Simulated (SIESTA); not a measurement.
Crystal: CuF2.

```
Cu F
1.0
     3.74701    0.00000    0.00000
     0.00000    3.74701    0.00000
     0.00000    0.00000    3.60731
Cu F
1 2
Cartesian
  0.0000 0.0000 0.0000
  0.0000 1.8735 0.0000
  1.8735 0.0000 0.0000
```

The cell comes from a database or a generator and needn't be the stable form of this composition.

* Program: SIESTA 5.4.2
* Task: single point
* Functional: PBEsol
* Potentials or basis: PseudoDojo 0.4 standard (PBEsol files)
* Basis: DZP (energy shift 0.003 Ry; two zetas on semicore shells)
* Grid cutoff: 800 Ry
* Energy shift: 0.003 Ry
* k mesh: 7 × 7 × 7
* Occupations: fermi-dirac, width 0.05 eV
* Spin: no spin polarisation

On this cell: pressure -2.2 GPa; largest force under 0.003 eV/Å; band gap on the k mesh none (metal or under the smearing width).

The same run follows on a disturbed copy (atoms moved at random, drawn with an rms of 0.05 Å):

```
CELL_PARAMETERS angstrom
3.74701 0.00000 0.00000
0.00000 3.74701 0.00000
0.00000 0.00000 3.60731
ATOMIC_POSITIONS crystal
Cu 0.99534 0.98139 0.00582
F 0.99832 0.49842 0.98723
F 0.49789 0.97746 0.00039
```

Task: What does the disturbed cell give?

Result: The energy (extrapolated to zero smearing) moves by +13.7 meV/atom; pressure -1.7 GPa; largest force 1.216 eV/Å; band gap on the k mesh none (metal or under the smearing width).

Forces in eV/Å, atoms in the order of the input:
```
Cu   0.152  1.074 -0.036
F   -0.005 -1.216  0.000
F   -0.143  0.144  0.036
```

Stress tensor (GPa, compression positive):
```
-2.59 -0.03  0.01
-0.03 -1.57  0.25
 0.01  0.25 -0.94
```

Caveats: short orbitals over semicore shells can move pressures by several GPa; the basis of atomic orbitals isn't converged, which shifts pressures, moduli and gaps; an odd number of electrons without spin polarisation forces a metal; a magnetic or distorted state may lie lower; the run has no spin polarisation; semilocal functionals often make such compounds metallic where correlation or magnetic order opens a gap, which also shifts bond lengths.

Run times: two timed runs behind this (PBEsol single point; inputs of 3 atoms) took 23 s of wall time each, on one thread of Arm Neoverse V1. Launch command of the longer: `siesta CuF2.fdf > CuF2.out 2>&1`. The hosts were shared with other jobs.
